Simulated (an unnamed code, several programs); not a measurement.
A 7-atom cell of Na₂PtH₄ started from a crystallographic database with hydrogen sites as listed, relaxed with r2SCAN in the unnamed code (plane waves, PAW): the symmetry is I4/mmm (No. 139, tetragonal); a = 5.208 Å, c = 6.629 Å in the conventional setting, 12.84 Å³ an atom. Around Na lie 8 H at 2.49 Å; around H lie 1 Pt at 1.64 Å and 4 Na at 2.49 Å; around Pt lie 4 H at 1.64 Å. The cell was then scaled with its shape and fractional coordinates held, which makes it stiffer than a relaxed compression. No spin polarisation and no zero-point or thermal motion.

```tsv
V (Å³/atom)	E (meV/atom)
12.072	8.92
12.458	2.08
12.843	0.00
13.614	7.51
```

Problem. Pass a cubic E = c₀ + c₁u + c₂u² + c₃u³, with u = V − 12.747 Å³, through these points.

Solution. c₀ = 0.11, c₁ = -2.510, c₂ = 14.357, c₃ = -1.8654 (meV and Å³).

Problem. Where is the minimum, and what bulk modulus follows?

Solution. dE/du = 0 at u = +0.089, so V₀ = 12.84 Å³. B = V₀ d²E/dV² = 12.84 × (2c₂ + 6c₃u) = 12.84 × 27.718 = 356 meV/Å³, and 1 meV/Å³ is 0.16022 GPa: 57 GPa. A third-order Birch-Murnaghan fit to all five points gives 12.84 Å³ and 57 GPa.

Problem. Predict the energy and the pressure at the withheld volume, 13.228 Å³.

Solution. With u = +0.481: E ≈ 2.02 meV and P = −dE/dV ≈ -1.60 GPa. The run gives 1.99 meV and, from its stress, -1.60 GPa.

Run times: 5 of the runs behind this (r2SCAN single point; inputs of 7 atoms) needed 4.6 to 5.2 s of wall time each (median 5 s), on 2 threads of Arm Neoverse V2. Launch command: `dft run input.yaml --threads 2 --pin off --max-ram 3686MiB --backend cpu --events-out ev --progress --plain --runs-dir out`. The hosts were shared, and the unnamed code was a development build.
